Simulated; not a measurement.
Runs of the program on MnNi3. Symmetry: Pm-3m, No. 221, cubic system. Conventional cell: a = 3.593 Å, b = 3.593 Å, c = 3.593 Å, α = 90.00°, β = 90.00°, γ = 90.00°. Ni (site symmetry 4/mmm) is surrounded by 8 Ni at 2.54 Å and 4 Mn at 2.54 Å. Around Mn (site symmetry m-3m) lie 12 Ni at 2.54 Å.

```csv
cell,pressure (GPa),moment (μB)
relaxed to 20 GPa,20.0,(a)
relaxed to 30 GPa,30.0,4.00
relaxed to 5 GPa,5.0,4.42
relaxed,0.0,4.52
relaxed to 10 GPa,10.0,(b)
```

Alike in all rows: task relaxation of cell and atoms; level PBEsol; potentials or basis all-electron LAPW, scalar-relativistic; spin collinear, ferromagnetic start; k mesh 7 × 7 × 7; smearing fermi-dirac 0.05 eV; basis error allowed 0.002 eV/atom.

**Question.** Fill in the values left out.

**Answer.** (a) 4.16; (b) 4.33.

Timing: 5 timed runs behind this (PBEsol cell relaxation; inputs of 4 atoms) took 45 to 54 s of wall time each (median 51 s), on 4 threads of Arm Neoverse V2. The hosts were shared, and the program was a development build.
